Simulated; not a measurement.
# NbB: one crystal by all-electron and frozen-core methods

The same cell of NbB is computed with full-potential LAPW, PAW on the default files and all-electron PAW on datasets made for the crystal, to set the results side by side.

Method: DFT PBE, scalar-relativistic.

## (1) The starting structure

Symmetry: Cmcm, No. 63, orthorhombic system. Conventional cell: a = 3.298 Å, b = 8.724 Å, c = 3.166 Å, α = 90.00°, β = 90.00°, γ = 90.00°. Nb (site symmetry m2m) is surrounded by 7 B at 2.41 to 2.60 Å. B (site symmetry m2m) has 2 B at 1.86 Å and 7 Nb at 2.41 to 2.60 Å as nearest neighbours.

As a file:

```
CELL_PARAMETERS angstrom
1.64900 -4.36200 0.00000
1.64900 4.36200 0.00000
0.00000 0.00000 3.16600
ATOMIC_POSITIONS crystal
Nb 0.85400 0.14600 0.75000
Nb 0.14600 0.85400 0.25000
B 0.55600 0.44400 0.75000
B 0.44400 0.55600 0.25000
```

The cell is a deposited one (Crystallography Open Database entry 1511254); the temperature and pressure of the measurement aren't taken into account, and nothing was relaxed.

Atoms are numbered in the order of the input: Nb1, Nb2, B3, B4.

## (2) Full-potential LAPW

The input, input.yaml:

```yaml
crystal:
  lattice:
    - [1.649, -4.362, 0.0]
    - [1.649, 4.362, 0.0]
    - [0.0, 0.0, 3.166]
  atoms:
    - { symbol: Nb, position: [0.854, 0.146, 0.75] }
    - { symbol: Nb, position: [0.146, 0.854, 0.25] }
    - { symbol: B, position: [0.556, 0.444, 0.75] }
    - { symbol: B, position: [0.444, 0.556, 0.25] }
kpoints:
  mp_grid: { grid: [13, 13, 13] }
  band_path:
    path:
      - [0.0, 0.0, 0.0]
      - [-0.5, 0.5, 0.0]
      - [-0.2857281063, 0.7142718937, 0.0]
      - [0.2857281063, 0.2857281063, 0.0]
      - [0.0, 0.0, 0.0]
      - [0.0, 0.0, 0.5]
      - [0.2857281063, 0.2857281063, 0.5]
      - [-0.2857281063, 0.7142718937, 0.5]
      - [-0.5, 0.5, 0.5]
    npoints: 8
scf:
  occupations: { method: fermi_dirac, width: 0.03 }
hamiltonian:
  xc: pbe
  pseudopotentials: { kind: all_electron, lapw: { basis_error: 0.001 } }
output:
  forces: true
  stress: true
  eigenvalues: true
  populations: true
  dos: { projected: true, de: 0.2, e_range: [-14, 8] }
```

What it wrote:

```text
Nb: projections on atomic orbitals take those of the free atom 1s2 2s2 2p6 3s2 3p6 3d10 4s2 4p6 4d4 5s1, of charge +0.00 (hamiltonian.pseudopotentials.projection_atoms)
B: projections on atomic orbitals take those of the free atom 1s2 2s2 2p1, of charge +0.00 (hamiltonian.pseudopotentials.projection_atoms)
LAPW: plane waves up to 8.424 Å⁻¹, error target 1.0e-3 eV per atom; small_component_spin mean_spin; B in spheres of 0.930 Å, 5 of its electrons in bands, Dirac shells []; Nb in spheres of 1.295 Å, 31 of its electrons in bands, Dirac shells []
Engine: dft
Pseudopotentials: kind: all_electron
Pseudopotential: Nb, LAPW, valence charge 31, Koelling and Harmon's equation, gaussian nucleus
Pseudopotential: B, LAPW, valence charge 5, Koelling and Harmon's equation, gaussian nucleus
Functional definition: PBE
  parameter kappa = 0.804
  parameter beta = 0.06672455060314922
  exchange = pbe_x(kappa = kappa, mu = beta*pi^2/3)
  correlation = pbe_c(beta = beta)
Crystal: 4 atoms, lattice volume = 45.546 Å³
Basis set: ecut = 270.3859768854835 eV, 471 PW (Γ), FFT grids on a1+a2, a2, a3, exchange–correlation at level 2
Bands: 44, of which v1, the nominal top of the filled ones, is band 36 counted from 1 (35 counted from 0)
Symmetry: 8 space group operations
Space group: Cmcm (ITA 63), of the structure as read, at distance tolerance 3.6e-5 Å
k-points: 343 of 2197
Non-local potential: Nb, projectors of the file, none
Non-local potential: B, projectors of the file, none
Initial density: superposition of atomic densities (chi_scale 0.1, normalization cell, long waves kept (reshape's long-wave potential 0.00 eV rms))
Initial wavefunctions: plane waves of lowest kinetic energy (no species holds an atomic orbital)
Functional: x = pbe(κ = 0.804, μ = 0.2195149727645171), c = pbe(β = 0.06672455060314922)
iter 1 solved again at ethr=1.53e-2 eV; its pass at ethr=1.00e-1 eV (dr2=1.10e1 eV) is discarded
SCF iter   1: F=—  HF=-209251.161536 eV  |F-HF|=—  |Δ(HF+E_count)|=         —  Δρ=1.12e-1  dr2=1.10e1  ethr=1.53e-2  ⟨swp⟩=2.0  Hψ=95296  notcnv=0
preconditioner: auto → Kerker (q_TF=auto, 2.945 Å⁻¹)  [metal: Δε(μ)=0.004 eV  Ē_g=9.200 eV  σ=0.030 eV  W_gap=0.03  n_scr=26 (ndim 8)  ℏωp=22.0 eV  f_vac=0.000  D(μ)=0.92/eV (n_scr^D=2)]
SCF iter   2: F=—  HF=-209247.301318 eV  |F-HF|=—  |Δ(HF+E_count)|=    3.86e0  Δρ=4.06e-2  dr2=1.43e0  ethr=1.53e-2  ⟨swp⟩=2.8  Hψ=40602  notcnv=0
SCF iter   3: F=—  HF=-209247.062922 eV  |F-HF|=—  |Δ(HF+E_count)|=         —  Δρ=2.27e-2  dr2=4.41e-1  ethr=1.99e-3  ⟨swp⟩=2.0  Hψ=46305  notcnv=0
the basis was enlarged: its passes take 423.3 KiB over the memory plan, 1 of 1 planned eigensolver slots
iter 4 solved again at ethr=1.06e-5 eV; its pass at ethr=6.12e-4 eV (dr2=7.62e-3 eV) is discarded
SCF iter   4: F=—  HF=-209247.015542 eV  |F-HF|=—  |Δ(HF+E_count)|=   4.74e-2  Δρ=4.31e-3  dr2=7.60e-3  ethr=1.06e-5  ⟨swp⟩=2.0  Hψ=75596  notcnv=0
SCF iter   5: F=—  HF=-209247.011711 eV  |F-HF|=—  |Δ(HF+E_count)|=   3.83e-3  Δρ=1.90e-3  dr2=1.78e-3  ethr=1.06e-5  ⟨swp⟩=2.0  Hψ=43616  notcnv=0
SCF iter   6: F=—  HF=-209247.011645 eV  |F-HF|=—  |Δ(HF+E_count)|=   6.67e-5  Δρ=5.57e-4  dr2=1.46e-4  ethr=2.47e-6  ⟨swp⟩=2.0  Hψ=43615  notcnv=0
SCF iter   7: F=—  HF=-209247.011640 eV  |F-HF|=—  |Δ(HF+E_count)|=   4.43e-6  Δρ=6.21e-5  dr2=1.69e-6  ethr=2.03e-7  ⟨swp⟩=2.0  Hψ=43615  notcnv=0
SCF iter   8: F=—  HF=-209247.011638 eV  |F-HF|=—  |Δ(HF+E_count)|=   2.00e-6  Δρ=2.56e-5  dr2=5.35e-7  ethr=2.35e-9  ⟨swp⟩=2.0  Hψ=43615  notcnv=0
SCF iter   9: F=-209247.011638 eV  HF=-209247.011638 eV  |F-HF|=2.43e-8  |Δ(HF+E_count)|=   1.02e-7  Δρ=6.36e-6  dr2=2.75e-8  ethr=7.44e-10  ⟨swp⟩=3.0  Hψ=44857  notcnv=0
SCF 1 converged in 9 iterations: F = -209247.011638 eV  dr2 = 2.75e-8
NSCF: frozen V_eff on 65 k-points
SCF converged after 9 iterations
Free energy (F): -209247.011638 eV
Harris-Foulkes:  -209247.011638 eV  (|F-HF|=2.43e-8)
Internal energy: -209247.008916 eV  (E = F + TS)
E sigma→0 (E₀):  -209247.010277 eV
Entropy (-TS):   -0.002722 eV (-0.680 meV/atom)
Fermi energy:    19.624537 eV
--- Per-component energies (eV) ---
  E_band       = -9645.975692
  E_kinetic    = 216431.856528
  E_xc         = -6704.050669
  E_electrostatic = -418974.814775  (all electrons and nuclei)
  E_smearing   = -0.002722  (= −TS)
  E_closure    = 0.000000  (closes the sum)
  E_atoms      = -209210.070370  (free atoms, spherical and without spin; not in F)
  Σ components = -209247.011638   (vs F -209247.011638, Δ=0.00e0)
  Basis errors (estimates in eV, not in F): energy 3.9e-4 per atom: plane waves 3.7e-4 (1.9e-4 summed), levels above the bands 8.9e-93, relativity 3.0e-8, radial functions 2.6e-5, core shells 3.6e-12; eigenvalues (radial functions only) 2.0e-6; not estimated: angular momenta, meshes, grids; target (lapw.basis_error) 1.0e-3; muffin-tin radii B 0.930 Å, Nb 1.295 Å
--- Forces (eV/Å), atoms counted from 1 ---
  atom   1  Nb     0.00000000    -0.12374005     0.00000000
  atom   2  Nb     0.00000000     0.12374005     0.00000000
  atom   3  B      0.00000000    -0.25008364     0.00000000
  atom   4  B      0.00000000     0.25008364     0.00000000
  max |Σ_I F_I| component: 0.00e0 eV/Å
--- Stress (GPa, compression-positive) ---
        1.665097       0.000000       0.000000
        0.000000       3.444850       0.000000
        0.000000       0.000000       1.162057
  P = ⅓ Tr σ = 2.0907 GPa (20.907 kbar)
--- Band table (eV; the first three rows and the last of 343) ---
  k-point 0: bands = ["-415.5059", "-415.5059", "-323.3911", "-323.3911", "-323.3893", "-323.3893", "-323.3851", "-323.3851", "-172.9802", "-172.9802", "-172.9790", "-172.9790", "-172.9738", "-172.9738", "-172.9681", "-172.9681", "-172.9651", "-172.9651", "-153.7319", "-153.7268", "-35.2429", "-35.0087", "-11.7564", "-11.3073", "-11.2631", "-11.0249", "-10.8178", "-10.7981", "8.0200", "12.8381", "16.0257", "16.3730", "16.5899", "16.7592", "18.7430", "19.7854", "20.3079", "20.9944", "22.1119", "22.1512", "23.0250", "24.6716", "24.7593", "27.1559"]
  k-point 1: bands = ["-415.5059", "-415.5059", "-323.3911", "-323.3911", "-323.3893", "-323.3893", "-323.3851", "-323.3851", "-172.9802", "-172.9802", "-172.9790", "-172.9790", "-172.9738", "-172.9738", "-172.9681", "-172.9681", "-172.9651", "-172.9651", "-153.7318", "-153.7269", "-35.2376", "-35.0102", "-11.7420", "-11.3007", "-11.2825", "-11.0263", "-10.8288", "-10.8270", "8.1054", "12.9164", "15.6837", "16.3231", "16.8124", "16.8458", "18.6287", "19.5310", "20.3034", "21.0846", "22.0099", "22.1769", "22.9699", "24.8631", "25.1721", "27.2250"]
  k-point 2: bands = ["-415.5059", "-415.5059", "-323.3911", "-323.3911", "-323.3893", "-323.3893", "-323.3851", "-323.3851", "-172.9802", "-172.9802", "-172.9790", "-172.9790", "-172.9738", "-172.9738", "-172.9681", "-172.9681", "-172.9651", "-172.9651", "-153.7316", "-153.7271", "-35.2225", "-35.0149", "-11.7003", "-11.3342", "-11.2814", "-11.0308", "-10.9138", "-10.8556", "8.3554", "13.1261", "15.0376", "16.1971", "17.0820", "17.1506", "18.2940", "18.8890", "20.3466", "21.3401", "21.9660", "22.2609", "22.9131", "25.0138", "26.2296", "26.9627"]
  k-point 342: bands = ["-415.5059", "-415.5059", "-323.3911", "-323.3911", "-323.3893", "-323.3893", "-323.3851", "-323.3851", "-172.9802", "-172.9802", "-172.9790", "-172.9790", "-172.9738", "-172.9738", "-172.9681", "-172.9681", "-172.9651", "-172.9651", "-153.7296", "-153.7290", "-35.0994", "-35.0866", "-11.8123", "-11.7946", "-11.1498", "-11.0944", "-10.8772", "-10.8637", "10.7448", "11.3859", "15.5555", "16.1687", "17.2425", "17.3887", "17.9907", "18.4398", "19.5623", "20.1533", "20.5414", "20.9887", "23.2503", "23.5630", "28.4433", "28.5778"]
--- Löwdin populations: 4 sites ---
  site symbol       q [e]
     0     Nb     40.5140
     1     Nb     40.5140
     2      B      5.4482
     3      B      5.4482
  spilling = 0.000822 (of n_electrons = 92.000000)
```

Run time: 2.4 min. Hardware: 1 thread, shared host.

Result: pressure 2.09 GPa; no gap; largest force 0.250 eV/Å.

Levels at the path's labelled points, in eV from the Fermi level:

| point | band 33 | band 34 | band 35 | band 36 | band 37 | band 38 | band 39 |
| --- | --- | --- | --- | --- | --- | --- | --- |
| Γ | -3.03 | -2.87 | -0.88 | 0.16 | 0.68 | 1.37 | 2.49 |
| Y | -3.28 | -3.25 | -1.81 | 0.83 | 1.32 | 2.18 | 2.54 |
| C0 | -3.52 | -2.12 | -0.98 | -0.57 | 0.01 | 0.85 | 2.50 |
| Σ0 | -3.52 | -2.12 | -0.98 | -0.57 | 0.01 | 0.85 | 2.50 |
| Γ | -3.03 | -2.87 | -0.88 | 0.16 | 0.68 | 1.37 | 2.49 |
| Z | -3.44 | -3.44 | -1.73 | -1.73 | 3.27 | 3.27 | 3.58 |
| A0 | -3.25 | -3.25 | -1.02 | -1.02 | 2.73 | 2.73 | 3.77 |
| E0 | -3.25 | -3.25 | -1.02 | -1.02 | 2.73 | 2.73 | 3.77 |
| T | -2.29 | -2.29 | -1.39 | -1.39 | 0.16 | 0.16 | 1.06 |

States per cell, counted by energy window (eV from the Fermi level, on a grid of 0.20 eV):

| from | to | total | Nb 4d | B 2p | B 2s |
| --- | --- | --- | --- | --- | --- |
| -10 | -9 | 0.79 | 0.18 | 0.17 | 0.35 |
| -9 | -8 | 0.50 | 0.14 | 0.15 | 0.18 |
| -8 | -7 | 0.46 | 0.15 | 0.15 | 0.13 |
| -7 | -6 | 1.00 | 0.36 | 0.34 | 0.18 |
| -6 | -5 | 0.74 | 0.24 | 0.31 | 0.08 |
| -5 | -4 | 2.02 | 0.80 | 0.95 | 0.09 |
| -4 | -3 | 2.66 | 1.29 | 1.19 | 0.06 |
| -3 | -2 | 2.78 | 1.68 | 0.90 | 0.06 |
| -2 | -1 | 3.03 | 2.28 | 0.52 | 0.04 |
| -1 | 0 | 1.02 | 0.87 | 0.10 | 0.01 |
| 0 | 1 | 1.31 | 1.13 | 0.14 | 0.01 |
| 1 | 2 | 1.70 | 1.43 | 0.21 | 0.01 |
| 2 | 3 | 2.38 | 1.98 | 0.28 | 0.04 |
| 3 | 4 | 3.60 | 3.00 | 0.43 | 0.08 |
| 4 | 5 | 1.45 | 0.96 | 0.35 | 0.08 |

(Part 1 of 2 ends here.)
